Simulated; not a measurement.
# Cu2S (Fm-3m): zero-pressure volume and bulk modulus with r²SCAN + D3(BJ)-ATM

The task here is to estimate one member of a computed series from the others.

Computed with an electronic-structure code (DFT r²SCAN + D3(BJ)-ATM, scalar-relativistic, plane waves, PAW, unless a step's input says otherwise).

## Starting point

The structure is cubic, space group Fm-3m (No. 225). The conventional cell has a = 5.553 Å, b = 5.553 Å, c = 5.553 Å, α = 90.00°, β = 90.00°, γ = 90.00°. Cu (site symmetry -43m) is surrounded by 4 S at 2.40 Å. S (site symmetry m-3m) has 8 Cu at 2.40 Å in its first shell of neighbours.

Coordinates:

```cif
data_structure
_symmetry_space_group_name_H-M 'P 1'
_symmetry_Int_Tables_number 1
_cell_length_a 3.9265
_cell_length_b 3.9265
_cell_length_c 3.9265
_cell_angle_alpha 60.000
_cell_angle_beta 60.000
_cell_angle_gamma 60.000
_cell_volume 42.81
loop_
_atom_site_label
_atom_site_type_symbol
_atom_site_fract_x
_atom_site_fract_y
_atom_site_fract_z
_atom_site_occupancy
Cu1 Cu 0.75000 0.75000 0.75000 1
Cu2 Cu 0.25000 0.25000 0.25000 1
S1 S 0.00000 0.00000 0.00000 1
```

At PBE, an earlier run found 1.33 GPa for this cell of 14.269 Å³/atom (8×8×8 mesh), a metal on this mesh.

Set-up of the first run:

input.yaml reads:

```yaml
crystal:
  lattice:
    - [0.0, 2.7764781239, 2.7764781239]
    - [2.7764781239, 0.0, 2.7764781239]
    - [2.7764781239, 2.7764781239, 0.0]
  atoms:
    - { symbol: Cu, position: [0.75, 0.75, 0.75] }
    - { symbol: Cu, position: [0.25, 0.25, 0.25] }
    - { symbol: S, position: [0.0, 0.0, 0.0] }
basis:
  ecutwfc: 500
  ecutrho_ratio: 4
kpoints:
  mp_grid: { grid: [8, 8, 8] }
hamiltonian:
  xc: r2scan
  dispersion: d3bjatm
scf:
  occupations: { method: gaussian, width: 0.05 }
output:
  forces: true
  stress: true
  eigenvalues: true
```

Run with:

```bash
$ dft run input.yaml --threads 4 --pin off --max-ram 8192MiB --backend cpu --events-out ev --progress --plain --runs-dir out
```

Among the steps run: At the given cell; Stepping to 13.996 Å³/atom; Stepping to 13.887 Å³/atom; Volume × 0.98 of the new zero; Volume × 1.02 of the new zero; Volume × 0.96 of the new zero; Volume × 1.04 of the new zero.

One of the session's tables, all rows but one given; the rest of the session is left out.

It belongs to the step «Energy and pressure against volume». 

```
volume (Å³/atom)  energy (meV/atom)  pressure (GPa)
          13.332               8.54            5.12
          13.609               2.04            2.41
          13.887               0.00            0.01
          14.165                  ?               ?
          14.443               7.24           -4.03
```

Estimate the missing values for volume (Å³/atom) = 14.165.

Worked estimate for «energy (meV/atom)». A straight line through the neighbours (13.887, 0.00) and (14.443, 7.24) gives 0.00 + (7.24 − 0.00) × (14.165 − 13.887) / (14.443 − 13.887) = 3.62; a parabola fitted to 3 rows on both sides gives 1.73.

The run gave: energy (meV/atom): 1.88; pressure (GPa): -2.13. In «energy (meV/atom)» the line misses by +1.74 and the parabola by -0.15.

Run times: 8 of the runs behind this (inputs of 3 atoms) took 0.86 to 1.8 s of wall time each (median 1.8 s), on 4 threads of Arm Neoverse V1. For example: PBE single point, 0.86 s. The hosts were shared with other jobs. The program was a development build.
